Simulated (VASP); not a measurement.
# CeH2 (Fm-3m) in VASP: notebook, part 2 of 3

VASP 6.6.1.

## (4) Single point, PBE, collinear spin, ferromagnetic start

Input file INCAR:

```
SYSTEM = CeH2
ADDGRID  = .FALSE.      
ALGO     = Normal         ! electronic algorithm
EDIFF    = 1E-6           ! SCF threshold, eV
ENCUT    = 250            ! plane-wave cutoff, eV
GGA      = PE             ! functional
ISIF     = 2              ! what is computed and relaxed
ISMEAR   = 0              ! smearing method
ISPIN    = 2              ! spin polarisation
LASPH    = .TRUE.         ! aspherical terms in the spheres
LCHARG   = .FALSE.        ! write CHGCAR
LMAXMIX  = 6              ! l up to which the mixer works
LORBIT   = 11             ! projections on sites
LREAL    = .FALSE.        ! projectors in reciprocal space
LWAVE    = .FALSE.        ! write WAVECAR
MAGMOM   = 1 0 0          ! initial moments
NBANDS   = 18             ! bands
NELM     = 100            ! most SCF steps
PREC     = Accurate       ! precision mode
SIGMA    = 0.05           ! smearing width, eV
```

Input file KPOINTS:

```
k-points
0
G
  3 3 3
  0 0 0
```

Input file POSCAR:

```
CeH2
1.0
    0.0000000000      2.7950000000      2.7950000000
    2.7950000000      0.0000000000      2.7950000000
    2.7950000000      2.7950000000      0.0000000000
Ce H
1 2
Direct
    0.0000000000      0.0000000000      0.0000000000
    0.7500000000      0.7500000000      0.7500000000
    0.2500000000      0.2500000000      0.2500000000
```

Potentials or basis: VASP PAW PBE potentials, release 64 (Ce, H).

On the command line:

```bash
> cat potpaw_PBE.64/Ce/POTCAR potpaw_PBE.64/H/POTCAR > POTCAR
> mpirun -np 1 vasp_std > vasp.out
```

OUTCAR:

```text
SYSTEM = CeH2
   EDIFF = 1E-6
   ENCUT = 250
   GGA = PE
   ISIF = 2
   ISMEAR = 0
   ISPIN = 2
   LASPH = .TRUE.
   LORBIT = 11
   LREAL = .FALSE.
   NELM = 100
   PREC = Accurate

 Found      4 irreducible k-points:

 Following reciprocal coordinates:
            Coordinates               Weight
  0.000000  0.000000  0.000000      1.000000
  0.333333  0.000000  0.000000      8.000000
  0.333333  0.333333  0.000000      6.000000
 -0.333333  0.333333  0.000000     12.000000
   k-points           NKPTS =      4   k-points in BZ     NKDIM =      4   number of bands    NBANDS=     18
   number of dos      NEDOS =    301   number of ions     NIONS =      3
   total plane-waves  NPLWV =   8000
   dimension x,y,z NGX =    20 NGY =   20 NGZ =   20
   dimension x,y,z NGXF=    40 NGYF=   40 NGZF=   40
   ions per type =               1   2
   NGX,Y,Z   is equivalent  to a cutoff of   8.41,  8.41,  8.41 a.u.
   NGXF,Y,Z  is equivalent  to a cutoff of  16.82, 16.82, 16.82 a.u.
 SYSTEM =  CeH2
   PREC   = accura    normal or accurate (medium, high low for compatibility)
   ISTART =      0    job   : 0-new  1-cont  2-samecut
   ICHARG =      2    charge: 1-file 2-atom 10-const
   ISPIN  =      2    spin polarized calculation?
   LNONCOLLINEAR =      F non collinear calculations
   LSORBIT =      F    spin-orbit coupling
   LASPH  =      T    aspherical Exc in radial PAW
   ENCUT  =  250.0 eV  18.37 Ry    4.29 a.u.   5.10  5.10  5.10*2*pi/ulx,y,z
   NELM   =    100;   NELMIN=  2; NELMDL= -5     # of ELM steps
   EDIFF  = 0.1E-05   stopping-criterion for ELM
[... 12 lines left out ...]
   EMIN   =  10.00;   EMAX   =-10.00  energy-range for DOS
   EFERMI =   0.00;   METHOD = LEGACY
   ISMEAR =     0;   SIGMA  =   0.05  broadening in eV -4-tet -1-fermi 0-gaus
   EFERMI_NEDOS =   21; number of points for ismear=-14 and -15
   IALGO  =     38    algorithm
   IMIX   =      4    mixing-type and parameters
     AMIX     =   0.40;   BMIX     =  1.00
     AMIX_MAG =   1.60;   BMIX_MAG =  1.00
  volume/ion in A,a.u.               =      14.56        98.23
  Fermi-wavevector in a.u.,A,eV,Ry     =   1.120450  2.117343 17.080856  1.255408
  Thomas-Fermi vector in A             =   2.257096
   LORBIT       =     11    0 simple, 1 ext, 2 COOP (PROOUT), +10 PAW based schemes
   GGA     = PE    functional components
   LHFCALC =     F    Hartree Fock is set to
   AEXX    =    0.0000 exact exchange contribution
   IVDW    =     0    specifies the selected vdW correction
   LEPSILON=     F    determine dielectric tensor
   LRPA    =     F    only Hartree local field effects (RPA)
 spin polarized calculation
 Gauss-broadening in eV      SIGMA  =   0.05
  energy-cutoff  :      250.00
  volume of cell :       43.67
 maximum number of plane-waves:       403
   NGX = 11   NGY = 11   NGZ = 11

 number of electron      13.9999994 magnetization       0.6665177

 Free energy of the ion-electron system (eV)
  ---------------------------------------------------
  ext. energy  EPLUGINS =         0.00000000
  ---------------------------------------------------
  free energy    TOTEN  =       -14.14980638 eV

  energy without entropy =      -14.13475959  energy(sigma->0) =      -14.14228299

 E-fermi :   5.1689     XC(G=0):  -9.7384

 val. band max:        5.1154497130   @ k =  -0.3333   0.3333   0.0000
 cond. band min:       5.1886091375   @ k =  -0.3333   0.3333   0.0000
 fundamental gap:      0.0731594245
 Fermi energy:         5.1688956481

 spin component 1

 k-point     1 :       0.0000    0.0000    0.0000
  band No.  band energies     occupation
      1     -29.6394      1.00000
      2     -11.9856      1.00000
      3     -11.9856      1.00000
      4     -11.9856      1.00000
      5      -1.1094      1.00000
      6       2.8741      1.00000
[... 10 lines left out ...]
     17       8.6867      0.00000
     18       8.6867      0.00000

 k-point     2 :       0.3333    0.0000    0.0000
  band No.  band energies     occupation
      1     -29.5787      1.00000
      2     -12.6266      1.00000
      3     -12.0605      1.00000
      4     -12.0605      1.00000
      5       0.1231      1.00000
      6       2.1177      1.00000
[... 10 lines left out ...]
     17       9.1779      0.00000
     18      10.2309      0.00000

 k-point     3 :       0.3333    0.3333    0.0000
  band No.  band energies     occupation
      1     -29.5569      1.00000
      2     -12.6253      1.00000
      3     -12.1851      1.00000
      4     -12.1851      1.00000
      5       0.9770      1.00000
      6       1.3616      1.00000
[... 10 lines left out ...]
     17       9.7938      0.00000
     18      12.3954      0.00000

 k-point     4 :      -0.3333    0.3333    0.0000
  band No.  band energies     occupation
      1     -29.5410      1.00000
      2     -12.5634      1.00000
      3     -12.5413      1.00000
      4     -12.1640      1.00000
      5       1.1195      1.00000
      6       1.8318      1.00000
[... 10 lines left out ...]
     17      10.4721      0.00000
     18      12.2369      0.00000
 Fermi energy:         5.1688956481

 spin component 2

 k-point     1 :       0.0000    0.0000    0.0000
  band No.  band energies     occupation
      1     -29.3175      1.00000
      2     -11.7367      1.00000
      3     -11.7367      1.00000
      4     -11.7367      1.00000
      5      -1.0897      1.00000
      6       2.9151      1.00000
[... 10 lines left out ...]
     17       8.7883      0.00000
     18       8.7883      0.00000

 k-point     2 :       0.3333    0.0000    0.0000
  band No.  band energies     occupation
      1     -29.2544      1.00000
      2     -12.3966      1.00000
      3     -11.8129      1.00000
      4     -11.8129      1.00000
      5       0.1494      1.00000
      6       2.1490      1.00000
[... 10 lines left out ...]
     17       9.3057      0.00000
     18      10.2564      0.00000

 k-point     3 :       0.3333    0.3333    0.0000
  band No.  band energies     occupation
      1     -29.2317      1.00000
      2     -12.3952      1.00000
      3     -11.9409      1.00000
      4     -11.9409      1.00000
      5       1.0018      1.00000
      6       1.3944      1.00000
[... 10 lines left out ...]
     17       9.9010      0.00000
     18      12.4984      0.00000

 k-point     4 :      -0.3333    0.3333    0.0000
  band No.  band energies     occupation
      1     -29.2154      1.00000
      2     -12.3304      1.00000
      3     -12.3078      1.00000
      4     -11.9185      1.00000
      5       1.1503      1.00000
      6       1.8652      1.00000
[... 10 lines left out ...]
     17      10.6002      0.00000
     18      12.3912      0.00000

------------------------ aborting loop because EDIFF is reached ----------------------------------------

  FORCE on cell =-STRESS in cart. coord.  units (eV):
  Direction    XX          YY          ZZ          XY          YZ          ZX
  --------------------------------------------------------------------------------------
  -------------------------------------------------------------------------------------
  Total       -2.0918501     -2.0918501     -2.0918501     -0.0000000      0.0000000     -0.0000000
  in kB      -76.7477609    -76.7477609    -76.7477609     -0.0000000      0.0000000     -0.0000000
  external PRESSURE =     -76.7477609 kB  Pullay stress =       0.0000000 kB

 VOLUME and BASIS-vectors are now :
 -----------------------------------------------------------------------------
  energy-cutoff  :      250.00
  volume of cell :       43.67
      direct lattice vectors                 reciprocal lattice vectors
     0.000000000  2.795000000  2.795000000    -0.178890877  0.178890877  0.178890877
     2.795000000  0.000000000  2.795000000     0.178890877 -0.178890877  0.178890877
     2.795000000  2.795000000  0.000000000     0.178890877  0.178890877 -0.178890877

 POSITION                                       TOTAL-FORCE (eV/Angst)
 -----------------------------------------------------------------------------------
      0.00000      0.00000      0.00000         0.000000      0.000000      0.000000
      4.19250      4.19250      4.19250        -0.000000     -0.000000     -0.000000
      1.39750      1.39750      1.39750         0.000000      0.000000      0.000000
 -----------------------------------------------------------------------------------
    total drift:                                0.000000      0.000000      0.000000

  FREE ENERGIE OF THE ION-ELECTRON SYSTEM (eV)
  ---------------------------------------------------
  free  energy   TOTEN  =       -14.1498063816 eV

  energy  without entropy=      -14.1347595950  energy(sigma->0) =      -14.14228299

 total charge

# of ion       s       p       d       f       tot
--------------------------------------------------
    1        1.983   5.766   0.730   0.998   9.476
    2        0.542   0.004   0.000   0.000   0.547
    3        0.542   0.004   0.000   0.000   0.547
--------------------------------------------------
tot          3.067   5.774   0.730   0.998  10.569

 magnetization (x)

# of ion       s       p       d       f       tot
--------------------------------------------------
    1       -0.001  -0.004  -0.010   0.681   0.666
    2       -0.003   0.000   0.000   0.000  -0.003
    3       -0.003   0.000   0.000   0.000  -0.003
--------------------------------------------------
tot         -0.008  -0.004  -0.010   0.681   0.659
```

Run time: 6.7 s. Hardware: 1 thread of Intel Xeon 6975P-C (Granite Rapids), shared host; peak memory 0.13 GiB.

The run converged, but a check on its numbers failed (symmetry, net force, bounds or a known fault of this set-up), so they aren't taken as properties of the crystal.

Caveat: the k mesh is coarse (spacing up to 0.65 Å⁻¹), so the values aren't converged; the cutoff lies under the usual one of these potentials, so the numbers hold a large basis-set error; the magnetic or orbital state may not be the lowest; spin-orbit coupling is left out, which moves the levels of the heavy elements; without U or exact exchange the f levels are misplaced, which can close gaps and shift moments and volumes.

## (5) Single point, PBE, collinear spin, ferromagnetic start

Edit INCAR of step 4 so:

```diff
@@ -4,3 +4,3 @@
 EDIFF    = 1E-6           ! SCF threshold, eV
-ENCUT    = 250            ! plane-wave cutoff, eV
+ENCUT    = 300            ! plane-wave cutoff, eV
 GGA      = PE             ! functional
```

KPOINTS is that of step 4.

POSCAR is that of step 4.

Potentials or basis: VASP PAW PBE potentials, release 64 (Ce, H).

On the command line:

```bash
> cat potpaw_PBE.64/Ce/POTCAR potpaw_PBE.64/H/POTCAR > POTCAR
> mpirun -np 1 vasp_std > vasp.out
```

OUTCAR:

```text
SYSTEM = CeH2
   EDIFF = 1E-6
   ENCUT = 300
   GGA = PE
   ISIF = 2
   ISMEAR = 0
   ISPIN = 2
   LASPH = .TRUE.
   LORBIT = 11
   LREAL = .FALSE.
   NELM = 100
   PREC = Accurate

 Found      4 irreducible k-points:

 Following reciprocal coordinates:
            Coordinates               Weight
  0.000000  0.000000  0.000000      1.000000
  0.333333  0.000000  0.000000      8.000000
  0.333333  0.333333  0.000000      6.000000
 -0.333333  0.333333  0.000000     12.000000
   k-points           NKPTS =      4   k-points in BZ     NKDIM =      4   number of bands    NBANDS=     18
   number of dos      NEDOS =    301   number of ions     NIONS =      3
   total plane-waves  NPLWV =  13824
   dimension x,y,z NGX =    24 NGY =   24 NGZ =   24
   dimension x,y,z NGXF=    48 NGYF=   48 NGZF=   48
   ions per type =               1   2
   NGX,Y,Z   is equivalent  to a cutoff of  10.09, 10.09, 10.09 a.u.
   NGXF,Y,Z  is equivalent  to a cutoff of  20.19, 20.19, 20.19 a.u.
 SYSTEM =  CeH2
[... 240 lines left out ...]

  FORCE on cell =-STRESS in cart. coord.  units (eV):
  Direction    XX          YY          ZZ          XY          YZ          ZX
  --------------------------------------------------------------------------------------
  -------------------------------------------------------------------------------------
  Total       -1.4079527     -1.4079527     -1.4079527     -0.0000000      0.0000000      0.0000000
  in kB      -51.6562891    -51.6562891    -51.6562891     -0.0000000      0.0000000      0.0000000
  external PRESSURE =     -51.6562891 kB  Pullay stress =       0.0000000 kB

 VOLUME and BASIS-vectors are now :
 -----------------------------------------------------------------------------
  energy-cutoff  :      300.00
  volume of cell :       43.67
      direct lattice vectors                 reciprocal lattice vectors
     0.000000000  2.795000000  2.795000000    -0.178890877  0.178890877  0.178890877
     2.795000000  0.000000000  2.795000000     0.178890877 -0.178890877  0.178890877
     2.795000000  2.795000000  0.000000000     0.178890877  0.178890877 -0.178890877

 POSITION                                       TOTAL-FORCE (eV/Angst)
 -----------------------------------------------------------------------------------
      0.00000      0.00000      0.00000         0.000000      0.000000      0.000000
      4.19250      4.19250      4.19250        -0.000000      0.000000     -0.000000
      1.39750      1.39750      1.39750        -0.000000     -0.000000      0.000000
 -----------------------------------------------------------------------------------
    total drift:                               -0.000000      0.000000      0.000000

  FREE ENERGIE OF THE ION-ELECTRON SYSTEM (eV)
  ---------------------------------------------------
  free  energy   TOTEN  =       -14.1726416443 eV

  energy  without entropy=      -14.1573428025  energy(sigma->0) =      -14.16499222

 total charge

# of ion       s       p       d       f       tot
--------------------------------------------------
    1        2.002   5.743   0.728   0.998   9.471
    2        0.543   0.004   0.000   0.000   0.547
    3        0.543   0.004   0.000   0.000   0.547
--------------------------------------------------
tot          3.087   5.752   0.728   0.998  10.565

 magnetization (x)

# of ion       s       p       d       f       tot
--------------------------------------------------
    1       -0.001  -0.005  -0.010   0.681   0.665
    2       -0.003   0.000   0.000   0.000  -0.003
    3       -0.003   0.000   0.000   0.000  -0.003
--------------------------------------------------
tot         -0.008  -0.004  -0.010   0.681   0.658
```

OSZICAR:

```text
N       E                     dE             d eps       ncg     rms          rms(c)
DAV:   1     0.770708946024E+02    0.77071E+02   -0.36872E+03   296   0.555E+02
DAV:   2    -0.727627335319E+01   -0.84347E+02   -0.75873E+02   342   0.136E+02
DAV:   3    -0.147845256494E+02   -0.75083E+01   -0.73414E+01   330   0.507E+01
DAV:   4    -0.150021757681E+02   -0.21765E+00   -0.21579E+00   440   0.692E+00
DAV:   5    -0.150093936506E+02   -0.72179E-02   -0.72154E-02   408   0.109E+00    0.837E+00
DAV:   6    -0.150896738358E+02   -0.80280E-01   -0.91070E+00   348   0.125E+01    0.126E+01
DAV:   7    -0.142738994900E+02    0.81577E+00   -0.18840E+00   304   0.105E+01    0.532E+00
DAV:   8    -0.142058706777E+02    0.68029E-01   -0.17445E-01   350   0.214E+00    0.196E+00
DAV:   9    -0.141783667716E+02    0.27504E-01   -0.73879E-02   382   0.173E+00    0.110E+00
DAV:  10    -0.141723058649E+02    0.60609E-02   -0.86606E-03   410   0.611E-01    0.387E-01
DAV:  11    -0.141728650132E+02   -0.55915E-03   -0.28412E-03   364   0.470E-01    0.144E-01
DAV:  12    -0.141727438681E+02    0.12115E-03   -0.41761E-04   446   0.116E-01    0.142E-01
DAV:  13    -0.141726415441E+02    0.10232E-03   -0.99065E-05   324   0.930E-02    0.590E-02
DAV:  14    -0.141726404241E+02    0.11200E-05   -0.14942E-05   434   0.223E-02    0.211E-02
DAV:  15    -0.141726436726E+02   -0.32485E-05   -0.17483E-06   276   0.111E-02    0.137E-02
DAV:  16    -0.141726409961E+02    0.26766E-05   -0.60639E-07   192   0.674E-03    0.660E-03
DAV:  17    -0.141726416443E+02   -0.64827E-06   -0.34765E-07   156   0.415E-03
   1 F= -.14172642E+02 E0= -.14164992E+02  d E =-.152988E-01  mag=     0.6666
```

stdout:

```text
POSCAR found type information on POSCAR CeH
 POSCAR found :  2 types and       3 ions
 scaLAPACK will be used
 LDA part: xc-table for (Slater+PW92), standard interpolation
 POSCAR, INCAR and KPOINTS ok, starting setup
 FFT: planning ... GRIDC
 FFT: planning ... GRID_SOFT
 FFT: planning ... GRID
 WAVECAR not read
 entering main loop
```

Wall time 7.2 s (1 thread of Intel Xeon 6975P-C (Granite Rapids), shared host); peak memory 0.15 GiB.

These settings aren't checked as converged: the numbers below hold their error.

What came out:

```yaml
Free_energy: -14.1726 eV
Band_gap_on_the_k_mesh: none (metal or under the smearing width)
Net_moment: 0.67 μB per cell
Site_moments: Ce +0.67; H -0.00 μB
Valence_electrons_inside_the_program's_atomic_spheres: Ce 9.47; H 0.55
```

Caveat: the k mesh is coarse (spacing up to 0.65 Å⁻¹), so the values aren't converged; the cutoff is under 1.25 times the usual one of these potentials, so pressure, stress and relaxed cells hold a basis-set (Pulay) error; the magnetic or orbital state may not be the lowest; spin-orbit coupling is left out, which moves the levels of the heavy elements; without U or exact exchange the f levels are misplaced, which can close gaps and shift moments and volumes.

(Part 2 of 3 ends here.)
